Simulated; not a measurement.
TaF₃, DFT, LDA, PAW with the program's default frozen-core files, scalar-relativistic, run on 1 thread of Arm Neoverse V2 on a shared host.

The geometry is COD entry 2311073, unchecked; take it as a test cell. The listed cell was then made from it by scaling, straining or moving an atom.

Command: `dft run input.yaml --threads 1 --pin off --max-ram 4096MiB --backend cpu --events-out ev --progress --plain --runs-dir out`

```yaml
crystal:
  lattice:
    - [3.9270365145, 0.0, 0.0]
    - [0.0, 3.9270365145, 0.0]
    - [0.0, 0.0, 3.9270365145]
  atoms:
    - { symbol: Ta, position: [0.0, 0.0, 0.0] }
    - { symbol: F, position: [0.5, 0.0, 0.0] }
    - { symbol: F, position: [0.0, 0.5, 0.0] }
    - { symbol: F, position: [0.0, 0.0, 0.5] }
kpoints:
  mp_grid: { grid: [7, 7, 7] }
scf:
  occupations: { method: fermi_dirac, width: 0.03 }
hamiltonian:
  xc: lda
  pseudopotentials: { kind: paw }
output:
  forces: true
  stress: true
  eigenvalues: true
  efg: { contact_densities: true }
  write_density: true
  write_potential: true
  elf: true
  volumetric_format: npy
```

Question: How large is the problem that the program sets up?

Answer: 20 irreducible k-points, 1213 plane waves at Γ, 21 bands.

Question: About how long does it take, and how much memory does it use?

Answer: 3.5 s of wall time for 9 SCF iterations, with a peak of 0.36 GiB. Times on shared machines scatter by tens of per cent.

Question: And the same cell and mesh by crystal-made all-electron datasets, asked for forces, stress, eigenvalues, efg, on the same hardware?

Answer: 13 s, peak memory 0.61 GiB.
